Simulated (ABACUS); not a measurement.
Crystal: Li2S.

```xyz
3
Lattice="0.0000 2.8445 2.8445 2.8445 0.0000 2.8445 2.8445 2.8445 0.0000" Properties=species:S:1:pos:R:3 pbc="T T T"
S     0.0000    0.0000    0.0000
Li    4.2668    4.2668    4.2668
Li    1.4223    1.4223    1.4223
```

- Program: ABACUS 3.10.1
- Task: single point
- Functional: PBEsol
- Potentials or basis: PseudoDojo NC SR 0.4.1 PBEsol standard
- Cutoff: 1007 eV
- Density cutoff: 4027 eV
- Basis: plane waves
- k mesh: 8 × 8 × 8
- Occupations: fermi-dirac, width 0.05 eV
- Spin: no spin polarisation

On this cell: pressure -0.8 GPa; largest force zero by symmetry; band gap on the k mesh 3.22 eV, indirect (least direct gap 4.12 eV).

The same run follows on a disturbed copy (atoms moved at random, drawn with an rms of 0.05 Å):

```
S Li
1.0
     0.00000    2.84450    2.84450
     2.84450    0.00000    2.84450
     2.84450    2.84450    0.00000
S Li
1 2
Direct
  0.00031 0.99598 0.01572
  0.73735 0.74867 0.74925
  0.24848 0.25826 0.24479
```

Task: What changes?

Result: The energy moves by +5.0 meV/atom; pressure -0.6 GPa; largest force 0.284 eV/Å; band gap on the k mesh 3.17 eV, indirect (least direct gap 4.07 eV).

Forces in eV/Å, atoms in the order of the input:
```
S   -0.094 -0.268  0.012
Li   0.072  0.167  0.086
Li   0.022  0.101 -0.098
```

Stress tensor (GPa, compression positive):
```
-0.60 -0.13 -0.08
-0.13 -0.68 -0.06
-0.08 -0.06 -0.55
```

A k mesh can miss the band edges.

Of two timed runs behind this (PBEsol single point; inputs of 3 atoms), the shorter took 5.8 s of wall time and the longer 37 s, on 4 MPI ranks of Intel Xeon Platinum 8488C (Sapphire Rapids). Launch command: `OMP_NUM_THREADS=1 mpirun -np 4 abacus > log`. The hosts were shared with other jobs, which can slow a run.
